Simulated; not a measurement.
## One structure, 3 elements: K3P, K3As, K3Sb

Plane-wave DFT with scalar-relativistic PAW potentials, cutoff 420 eV, Γ-centred meshes chosen by cell and gap, Gaussian smearing with energies taken to zero width. Every cell was relaxed (cell and atoms) in a run of its own, within the symmetry of its start. Functional: PBE.

All members share space group P6_3/mmc and the same sites; only the element on one set of sites changes (P, As, Sb). Members needn't be the stable form of their composition. Energies over the elements, where given, are against the elements' standard states in the same functional (H₂, N₂, O₂ and halogens uncorrected, Hg as a solid). The first member:

Space group P6_3/mmc (No. 194). a = 5.730 Å, b = 5.730 Å, c = 10.150 Å, α = 90.00°, β = 90.00°, γ = 120.00°
```json
{"atom": "K", "site": "4f", "symmetry": "3m.", "x": "0.3333", "y": "0.6667", "z": "0.5787"}
{"atom": "K", "site": "2b", "symmetry": "-6m2", "x": "0.0000", "y": "0.0000", "z": "0.2500"}
{"atom": "P", "site": "2c", "symmetry": "-6m2", "x": "0.3333", "y": "0.6667", "z": "0.2500"}
```

| compound | V (Å³/atom) | a (Å) | c (Å) | gap on mesh (eV) | energy over elements (eV/atom) |
| --- | --- | --- | --- | --- | --- |
| K3P | 36.08 | 5.730 | 10.150 | 0.22 | -0.234 |
| K3Sb | 44.13 | 6.123 | 10.872 | 0.39 | -0.420 |

Q: Predict the member with As.

A: V (Å³/atom) 38.52, a (Å) 5.855, c (Å) 10.381, gap on mesh (eV) 0.11, energy over elements (eV/atom) -0.334. Interpolating linearly in period between P and Sb would give 40.10 Å³/atom (4.1 % too large) and a gap of 0.30 eV, with -0.327 eV/atom over the elements. Over the whole series the volume grows at each step down the group; the gap has no steady trend; binding against the elements strengthens.

Spin-orbit coupling is left out, which matters for the bands of heavy elements.

Timing: 7 timed runs behind this took 4.4 to 89 s of wall time each (median 18 s), on 1 to 2 threads of various Arm Neoverse and Intel Xeon processors (where recorded). Launch command of the longest: `dft run input.yaml --threads 1 --pin off --max-ram 2560MiB --backend cpu --events-out ev --progress --plain --runs-dir out`. Some hosts were shared with other jobs. The program was a development build.
